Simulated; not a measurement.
# SiO2: symmetry broken, then relaxed

This session takes SiO2 and sets out to break the symmetry and see whether a relaxation comes back.

The COD cell was measured well above room temperature, so it is larger than a cold one.

Method: DFT LDA, scalar-relativistic, plane waves, PAW.

2 further runs of the same task are left out: 2 set aside as unsound or not needed. Runs told in other sessions of the task aren't counted.

### 1 The starting structure

Symmetry: P6_222, No. 180, hexagonal system. Conventional cell: a = 5.038 Å, b = 5.038 Å, c = 5.525 Å, α = 90.00°, β = 90.00°, γ = 120.00°. Si (site symmetry 222) is surrounded by 4 O at 1.60 Å. Around O (site symmetry 2) lie 2 Si at 1.60 Å.

Structure file:

```cif
data_structure
_symmetry_space_group_name_H-M 'P6_222'
_symmetry_Int_Tables_number 180
_cell_length_a 5.0383
_cell_length_b 5.0383
_cell_length_c 5.5247
_cell_angle_alpha 90.000
_cell_angle_beta 90.000
_cell_angle_gamma 120.000
_cell_volume 121.45
loop_
_atom_site_label
_atom_site_type_symbol
_atom_site_symmetry_multiplicity
_atom_site_Wyckoff_symbol
_atom_site_fract_x
_atom_site_fract_y
_atom_site_fract_z
_atom_site_occupancy
Si1 Si 3 c 0.50000 0.00000 0.00000 1
O1 O 6 j 0.41555 0.20777 0.16667 1
```

It is the result of an earlier relaxation at this level (volume 13.49 Å³/atom; gap on the mesh: 5.50 eV).

### 2 Zero of energy

The reference gives a free energy of -5168.0421 eV, pressure 0.01 GPa, largest force 0.001 eV/Å and gap on the mesh 5.50 eV. It was computed beforehand with the settings of the runs below.

### 3 The disturbance

Atom 4 moved 0.15 Å. Displacements in the unstrained cell, with the mean shift removed:

```csv
atom,ux (Å),uy (Å),uz (Å)
Si1,-0.014,0.009,0.003
Si2,-0.014,0.009,0.003
Si3,-0.014,0.009,0.003
O4,0.110,-0.071,-0.025
O5,-0.014,0.009,0.003
O6,-0.014,0.009,0.003
O7,-0.014,0.009,0.003
O8,-0.014,0.009,0.003
O9,-0.014,0.009,0.003
```

### 4 Single point of the disturbed structure

The input, input.yaml:

```yaml
crystal:
  lattice:
    - [5.0383124831, 0.0, 0.0]
    - [-2.5191562416, 4.3633066026, 0.0]
    - [0.0, 0.0, 5.5246653101]
  atoms:
    - { symbol: Si, position: [0.4982765198, 0.0020242421, 0.0005666608] }
    - { symbol: Si, position: [0.4982765198, 0.5020242421, 0.3338999942] }
    - { symbol: Si, position: [-0.0017234802, 0.5020242421, 0.6672333275] }
    - { symbol: O, position: [0.4293343509, 0.1915793181, 0.1621333799] }
    - { symbol: O, position: [0.2060497744, 0.4175707513, 0.5005666608] }
    - { symbol: O, position: [0.7905032652, 0.2097974967, 0.8338999942] }
    - { symbol: O, position: [0.5827300106, 0.7942509875, 0.1672333275] }
    - { symbol: O, position: [0.7905032652, 0.5864777329, 0.5005666608] }
    - { symbol: O, position: [0.2060497744, 0.7942509875, 0.8338999942] }
basis:
  ecutwfc: 420
kpoints:
  mp_grid: { grid: [6, 6, 4] }
hamiltonian:
  xc: lda
scf:
  occupations: { method: gaussian, width: 0.05 }
output:
  forces: true
  stress: true
  eigenvalues: true
```

Command:

```
$ dft run input.yaml --threads 2 --pin off --max-ram 5120MiB --backend cpu --events-out ev --progress --plain --runs-dir out
```

The program printed (excerpt; [...] marks lines left out):

```text
Warning: RAYON_NUM_THREADS=2 ignored (pool sized by the plan → 2); use --threads N
[...]
Pseudopotentials: kind: paw
Pseudopotential: Si, paw, valence charge 4, recommended cutoff 420 eV (normal), Si.paw
Pseudopotential: O, paw, valence charge 6, recommended cutoff 420 eV (normal), O.paw
Functional definition: SPW92
[...]
Crystal: 9 atoms, lattice volume = 121.453 Å³
Basis set: ecut = 420 eV, 2413 PW (Γ)
Bands: 33, of which v1, the nominal top of the filled ones, is band 24 counted from 1 (23 counted from 0)
Symmetry: 1 space group operations
Space group: P1 (ITA 1), of the structure as read, at distance tolerance 5.0e-5 Å
k-points: 76 of 144 (time reversal used)
[...]
SCF iter   1: F=—  HF=-5167.550317 eV  |F-HF|=—  |Δ(HF+E_count)|=         —  Δρ=1.36e-2  dr2=2.02e-1  ethr=1.77e-3  ⟨swp⟩=6.8  Hψ=13890  notcnv=0  defer=57
[...]
SCF iter   7: F=-5167.490540 eV  HF=-5167.490540 eV  |F-HF|=1.30e-8  |Δ(HF+E_count)|=   1.28e-7  Δρ=4.65e-6  dr2=1.55e-8  ethr=2.08e-10  ⟨swp⟩=10.1  Hψ=12097  notcnv=0
[...]
SCF converged after 7 iterations
Free energy (F): -5167.490540 eV
[...]
E sigma→0 (E₀):  -5167.490540 eV
Fermi energy:    4.390087 eV
[...]
--- Forces (eV/Å), atoms counted from 1 ---
  atom   1  Si     3.08947107    -3.01332979    -3.38614209
  atom   2  Si     0.60560169    -1.20356577    -1.06241976
  atom   3  Si    -0.09124977    -0.07359124     0.33350790
  atom   4  O     -4.62749587     5.73109619     5.22461371
  atom   5  O      0.36072506    -0.18741017    -0.40734614
  atom   6  O      0.28466133     0.10342857    -0.38393567
  atom   7  O      0.56076757    -1.00450966     0.15201588
  atom   8  O     -0.14456701    -0.07128563    -0.15969974
[...]
--- Stress (GPa, compression-positive) ---
        4.313830      -3.083802      -3.129712
       -3.083803       0.264073       1.837994
       -3.129712       1.837993       2.929687
  P = ⅓ Tr σ = 2.5025 GPa (25.025 kbar)
--- Band table (eV; the first three rows and the last of 76) ---
[...]
```

It took 15 s on 2 threads of Arm Neoverse V1, shared host; peak memory 0.46 GiB.

### 5 Relaxation of the disturbed structure

Edit input.yaml of step 4 so:

```diff
@@ -27 +27,5 @@
   eigenvalues: true
+relax:
+  adjacent_minimum: "off"
+  f_tol: 0.01
+  max_steps: 80
```

Command:

```
$ dft run input.yaml --threads 2 --pin off --max-ram 5120MiB --backend cpu --events-out ev --progress --plain --runs-dir out
```

The program printed (excerpt; [...] marks lines left out):

```text
Warning: output.stress: scf.convergence.dr2_threshold = 1e-7 eV (the SCF's general default) is looser than the 9e-10 eV advised for a printed stress (1e-10 eV for each atom of the cell: 9). What an SCF threshold leaves in a stress goes as its square root, and in the free energy as the [...]
Warning: RAYON_NUM_THREADS=2 ignored (pool sized by the plan → 2); use --threads N
[...]
[... 4 set-up lines as earlier in the session ...]
[...]
Crystal: 9 atoms, lattice volume = 121.453 Å³
Basis set: ecut = 420 eV, 2413 PW (Γ)
Bands: 33, of which v1, the nominal top of the filled ones, is band 24 counted from 1 (23 counted from 0)
[... 2 set-up lines as earlier in the session ...]
k-points: 76 of 144 (time reversal used)
[...]
       -2.191762       0.004873       0.014577
        0.004873      -2.195460       0.004949
        0.014577       0.004949      -2.306329
  P = ⅓ Tr σ = -2.2312 GPa (-22.312 kbar)
--- Band table (eV; the first three rows and the last of 76) ---
[...]
--- Relaxed structure (8 steps of the walk, 8 accepted, 0 SCFs on fresh bases) ---
  F+E_penalty+E_count = -5168.06129008 eV   max|allowed force component| = 5.282e-3 eV/Å
  atoms:
    - { symbol: Si, position: [0.5133237511593295, -4.8824170221763665e-5, 8.644265217599166e-6] }
    - { symbol: Si, position: [0.48668522895253136, 0.48664770692291454, 0.33332531732736853] }
    - { symbol: Si, position: [-1.2653013664543078e-5, 0.5134012285633812, 0.6666629851339244] }
    - { symbol: O, position: [0.41782111802493993, 0.18119776942518578, 0.18902409014141122] }
    - { symbol: O, position: [0.18139909336562893, 0.4178646075566514, 0.47783942651057504] }
    - { symbol: O, position: [0.8185794691989625, 0.2363960917620695, 0.855439081474273] }
    - { symbol: O, position: [0.5822434623134857, 0.7634113422962694, 0.14431739824221554] }
    - { symbol: O, position: [0.763666045436799, 0.5824276395854499, 0.5221452201666088] }
    - { symbol: O, position: [0.2362944846619884, 0.8187024383583008, 0.811237836638406] }
```

It took 2 min on 2 threads of Arm Neoverse V1, shared host; peak memory 0.49 GiB.

The steps of the relaxation:

```csv
step,E - E(step 1) (eV/cell),largest force component (eV/Å)
1,0.0000,5.7310
2,-0.3551,3.2452
3,-0.5513,0.0542
4,-0.5513,0.0543
5,-0.5550,0.0461
6,-0.5650,0.0326
7,-0.5707,0.0053
8,-0.5707,0.0053
```

Step 1 is the start.

### 6 Variant: ecutwfc 700 eV, dispersion d4, occupations.method fermi_dirac, occupations.width 0.1

The input, input.yaml:

```yaml
crystal:
  lattice:
    - [5.0383124831, 0.0, 0.0]
    - [-2.5191562416, 4.3633066026, 0.0]
    - [0.0, 0.0, 5.5246653101]
  atoms:
    - { symbol: Si, position: [0.5133237512, -4.88242e-05, 8.6443e-06] }
    - { symbol: Si, position: [0.486685229, 0.4866477069, 0.3333253173] }
    - { symbol: Si, position: [-1.2653e-05, 0.5134012286, 0.6666629851] }
    - { symbol: O, position: [0.417821118, 0.1811977694, 0.1890240901] }
    - { symbol: O, position: [0.1813990934, 0.4178646076, 0.4778394265] }
    - { symbol: O, position: [0.8185794692, 0.2363960918, 0.8554390815] }
    - { symbol: O, position: [0.5822434623, 0.7634113423, 0.1443173982] }
    - { symbol: O, position: [0.7636660454, 0.5824276396, 0.5221452202] }
    - { symbol: O, position: [0.2362944847, 0.8187024384, 0.8112378366] }
basis:
  ecutwfc: "700 eV"
kpoints:
  mp_grid: { grid: [6, 6, 4] }
hamiltonian:
  xc: lda
  dispersion: d4
scf:
  occupations: { method: fermi_dirac, width: 0.1 }
output:
  forces: true
  eigenvalues: true
  stress: true
```

Command:

```
$ dft run input.yaml --threads 2 --pin off --max-ram 5120MiB --backend cpu --events-out ev --progress --plain --runs-dir out
```

The program printed (excerpt; [...] marks lines left out):

```text
Warning: the engine holds no damping parameters fitted to this dispersion correction and functional, so the run takes those fitted to pbe (hamiltonian.dispersion, under Limitations)
Warning: RAYON_NUM_THREADS=2 ignored (pool sized by the plan → 2); use --threads N
[...]
[... 4 set-up lines as earlier in the session ...]
[...]
Crystal: 9 atoms, lattice volume = 121.453 Å³
Basis set: ecut = 700 eV, 5075 PW (Γ)
Bands: 33, of which v1, the nominal top of the filled ones, is band 24 counted from 1 (23 counted from 0)
[... 2 set-up lines as earlier in the session ...]
k-points: 76 of 144 (time reversal used)
[...]
SCF iter   1: F=—  HF=-5169.622567 eV  |F-HF|=—  |Δ(HF+E_count)|=         —  Δρ=1.37e-2  dr2=2.04e-1  ethr=1.77e-3  ⟨swp⟩=6.9  Hψ=14252  notcnv=0  defer=10
[...]
SCF iter   6: F=-5169.562601 eV  HF=-5169.562601 eV  |F-HF|=2.26e-8  |Δ(HF+E_count)|=   4.10e-7  Δρ=8.66e-6  dr2=6.43e-8  ethr=2.08e-10  ⟨swp⟩=10.1  Hψ=12296  notcnv=0
[...]
SCF converged after 6 iterations
Free energy (F): -5169.562601 eV
[...]
E sigma→0 (E₀):  -5169.562601 eV
Fermi energy:    4.542981 eV
[...]
--- Forces (eV/Å), atoms counted from 1 ---
  atom   1  Si     0.01942320     0.00043731    -0.00034425
  atom   2  Si    -0.01010812    -0.01680021     0.00042599
  atom   3  Si    -0.00908198     0.01603559     0.00018249
  atom   4  O      0.00014026    -0.00798885     0.00438144
  atom   5  O     -0.00773800    -0.00384603    -0.00507533
  atom   6  O      0.00710038     0.00516001     0.00495980
  atom   7  O      0.00688314    -0.00460167    -0.00442889
  atom   8  O     -0.00773324     0.00305624     0.00494686
[...]
--- Stress (GPa, compression-positive) ---
       -3.415587       0.004901       0.015885
        0.004901      -3.418888       0.005241
        0.015885       0.005241      -3.486462
  P = ⅓ Tr σ = -3.4403 GPa (-34.403 kbar)
--- Band table (eV; the first three rows and the last of 76) ---
[...]
```

Run time: 23 s. Hardware: 2 threads of Arm Neoverse V1, shared host; peak memory 0.71 GiB.

| run | ending | energy change | pressure (GPa) | gap (eV) | force (eV/Å) | cycles | time |
| --- | --- | --- | --- | --- | --- | --- | --- |
| step 5 | converged | 0 | -2.2 | 5.50 | 0.01 | - | 2 min |
| variant | converged | -166.8 meV/atom (σ→0) (dispersion and other settings together) | -3.4 | 5.50 | 0.02 | 6 | 23 s |

Changing the cutoff, dispersion term and smearing moves the energy by -166.8 meV/atom (σ→0 values), and the pressure goes from -2.2 to -3.4 GPa. 

### 7 Outcome

| quantity | value |
| --- | --- |
| cost of the disturbance | 61.3 meV/atom |
| end of the relaxation, from the reference | -2.1 meV/atom |
| final space group | P3_221 (tolerance 0.05 Å; reference P6_222) |
| step 6, run with ecutwfc 700 eV, dispersion d4, occupations.method fermi_dirac, occupations.width 0.1 (against step 5) | -166.8 meV/atom; the pressure goes from -2.2 to -3.4 GPa |

In words: It ends 2.1 meV/atom below the reference in P3_221: the more symmetric structure was not the lowest nearby.
